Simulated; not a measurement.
The system is CuO.

```
Cu O
1.0
     0.00000    2.11656    2.11656
     2.11656    0.00000    2.11656
     2.11656    2.11656    0.00000
Cu O
1 1
Direct
  0.02950 0.02810 0.90803
  0.47050 0.47190 0.59197
```

The cell comes from a database or a generator and needn't be the stable form of this composition.

- Program: an electronic-structure code
- Task: relaxation of cell and atoms
- Functional: PBE
- Potentials or basis: all-electron LAPW, scalar-relativistic
- Basis error allowed: 0.002 eV/atom
- k mesh: 9 × 9 × 9
- Occupations: fermi-dirac, width 0.05 eV
- Spin: no spin polarisation

At the start: volume 9.48 Å³/atom.

Q: Where does the relaxation end?

A: Over 9 steps the energy falls by 206.5 meV/atom and the volume is 9.55 Å³/atom (+0.7 %); space group Fm-3m (No. 225, to 0.05 Å).

The path:
```tsv
step	energy change (eV)	largest force (eV/Å)	volume (Å³)
1	0.0000	0.9758	18.96
2	-0.0771	0.7092	19.75
3	-0.1313	0.6351	20.42
4	-0.3046	0.3195	20.63
5	-0.3986	0.0683	19.36
6	-0.4120	0.0033	19.10
7	-0.4130	0.0007	19.09
8	-0.4130	0.0000	19.10
9	-0.4130	0.0000	19.10
```

Final structure:
```xyz
2
Lattice="0.0000 2.1217 2.1213 2.1217 0.0001 2.1212 2.1217 2.1217 0.0000" Properties=species:S:1:pos:R:3 pbc="T T T"
Cu    2.1217    2.1217    0.0000
O     2.1217    2.1217    2.1213
```

Caveat: the k mesh is thin for a metal, which can move the energy by tens of meV per atom; the run has no spin polarisation.

Timing: the PBE cell relaxation behind this (2 atoms in its input) took 7.3 min of wall time on one thread of Arm Neoverse V2, with a peak memory of 0.75 GiB. Launch command: `dft run input.yaml --threads 1 --pin off --max-ram 3072MiB --backend cpu --events-out ev --progress --plain --runs-dir out`. The host was shared, so the time is rough. The program was a development build.
